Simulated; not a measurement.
# AlIr under changes of volume

One of the cells (13.427 Å³/atom); the others are scaled copies at fixed shape and fractional positions:

```xyz
2
Lattice="2.9946 0.0000 0.0000 0.0000 2.9946 0.0000 0.0000 0.0000 2.9946" Properties=species:S:1:pos:R:3 pbc="T T T"
Ir    1.4973    1.4973    1.4973
Al    0.0000    0.0000    0.0000
```

The cell comes from a database or a generator and needn't be the stable form of this composition.

- Program: an electronic-structure code
- Functional: r2SCAN
- Potentials or basis: built-in PAW
- Cutoff: 500 eV (not typed: the program's choice for these potentials)
- k mesh: 9 × 9 × 9
- Occupations: fermi-dirac, width 0.05 eV
- Spin: no spin polarisation

```csv
volume (Å³/atom),energy over the lowest point (meV/atom),pressure (GPa)
12.621,?,?
12.890,15.81,10.5
13.158,3.24,4.7
13.427,0.00,-0.6
13.695,5.11,-5.3
13.964,17.68,-9.5
14.232,36.92,-13.3
```

Question: What does the run at 12.621 Å³/atom give?

Answer: Energy over the lowest point 38.81 meV/atom; pressure 17.1 GPa.

Worked out: A Birch-Murnaghan fit of order 3 (a polynomial in V^(-2/3)) to the other rows has its minimum at 13.39 Å³/atom with B0 = V·E''(V) = 252 GPa and B' = 4.6. It gives 38.88 meV/atom at 12.621 Å³/atom, against the run's 38.81, and -dE/dV = 17.1 GPa, against 17.1.

Energies are extrapolated to zero smearing.

Caveats: the PAW data sets come from PBE, with cores solved anew for the run's functional, which leaves a small shift of forces and pressure.

Timing: 7 timed runs behind this (r2SCAN single point; inputs of 2 atoms) took 2 to 2.4 s of wall time each (median 2 s), on one thread of Intel Xeon at 2.3 GHz. Launch command: `dft run input.yaml --threads 1 --pin off --max-ram 3584MiB --backend cpu --events-out ev --progress --plain --runs-dir out`. The hosts were shared, and the program was a development build.
